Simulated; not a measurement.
## What a change of settings does to a run on ZrRu

The cell is COD entry 1539013, as deposited and not checked against the literature; nothing was relaxed. The listed cell was then made from it by scaling, straining or moving an atom.

First run: DFT, PBE, all-electron LAPW, scalar-relativistic.

Command: `dft run input.yaml --threads 1 --pin off --max-ram 2048MiB --backend cpu --events-out ev --progress --plain --runs-dir out` The run took 27 s on 1 thread of Intel(R) Xeon(R) Platinum 8488C (Sapphire Rapids), on a shared host, peak memory 0.54 GiB.

```yaml
crystal:
  lattice:
    - [3.3032881596, 0.0, 0.0]
    - [0.0, 3.3032881596, 0.0]
    - [0.0, 0.0, 3.3032881596]
  atoms:
    - { symbol: Zr, position: [0.5, 0.5, 0.5] }
    - { symbol: Ru, position: [0.0, 0.0, 0.0] }
kpoints:
  mp_grid: { grid: [13, 13, 13] }
scf:
  occupations: { method: fermi_dirac, width: 0.08 }
hamiltonian:
  xc: pbe
  pseudopotentials: { kind: all_electron, lapw: { basis_error: 0.00025 } }
output:
  forces: true
  stress: true
  eigenvalues: true
```

Result: converged; pressure -5.19 GPa; no gap on the k mesh; 12 SCF iterations.

The input is then changed:

```diff
@@ -5,6 +5,6 @@
     - [0.0, 0.0, 3.3032881596]
   atoms:
-    - { symbol: Zr, position: [0.5, 0.5, 0.5] }
-    - { symbol: Ru, position: [0.0, 0.0, 0.0] }
+    - { symbol: Zr, position: [0.5, 0.5, 0.5], spin: 0.2 }
+    - { symbol: Ru, position: [0.0, 0.0, 0.0], spin: 0.2 }
 kpoints:
   mp_grid: { grid: [13, 13, 13] }
@@ -12,5 +12,5 @@
   occupations: { method: fermi_dirac, width: 0.08 }
 hamiltonian:
-  xc: pbe
+  xc: revpbe
   pseudopotentials: { kind: all_electron, lapw: { basis_error: 0.00025 } }
 output:
@@ -18,3 +18,5 @@
   stress: true
   eigenvalues: true
+magnetization:
+  spin_polarized: true
```

(1) What does the second run give?

## Answers

(1) It converged; pressure -2.98 GPa; moment 0.00 μB; 11 SCF iterations.
